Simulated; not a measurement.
SrFeO3: the effect of functional

The system is SrFeO3.

```
CELL_PARAMETERS angstrom
3.82881 0.00000 0.00000
0.00000 3.82881 0.00000
0.00000 0.00000 3.82881
ATOMIC_POSITIONS crystal
Sr 0.00000 0.00000 0.00000
Fe 0.50000 0.50000 0.50000
O 0.50000 0.50000 0.00000
O 0.50000 0.00000 0.50000
O 0.00000 0.50000 0.50000
```

The cell is a database's computed one.

Alike in all runs:

* Program: an electronic-structure code
* Task: band structure
* Potentials or basis: built-in PAW
* Cutoff: 420 eV (not typed: the program's choice for these potentials)
* k mesh: 5 × 5 × 5
* Occupations: fermi-dirac, width 0.05 eV
* Spin: collinear spin, ferromagnetic start
* Starting moments: [0.0, 3.0, 0.0, 0.0, 0.0] μB

Question: One run gave: pressure 5.4 GPa; moment 3.11 μB. Which functional did it use?
A. RPBE
B. PBEsol
C. LDA
D. PBE

Answer: A.

```tsv
functional	pressure (GPa)	moment (μB)
LDA	-13.1	3.09
PBE	0.2	3.10
PBEsol	-7.1	3.10
RPBE	5.4	3.11
```

Caveats: a cell with one magnetic atom can't hold antiferromagnetic order, which such compounds often take; the PAW data sets come from PBE, with cores solved anew for the run's functional, which leaves a small shift of forces and pressure (some runs).

Wall times with 5 atoms in the input: PBE band structure, 5.9 s; PBEsol band structure, 6.1 s; RPBE band structure, 6.3 s; LDA band structure, 8.5 s. They ran on 2 threads of Arm Neoverse V1. This isn't a like-for-like benchmark. The hosts were shared with other jobs. The program was a development build.
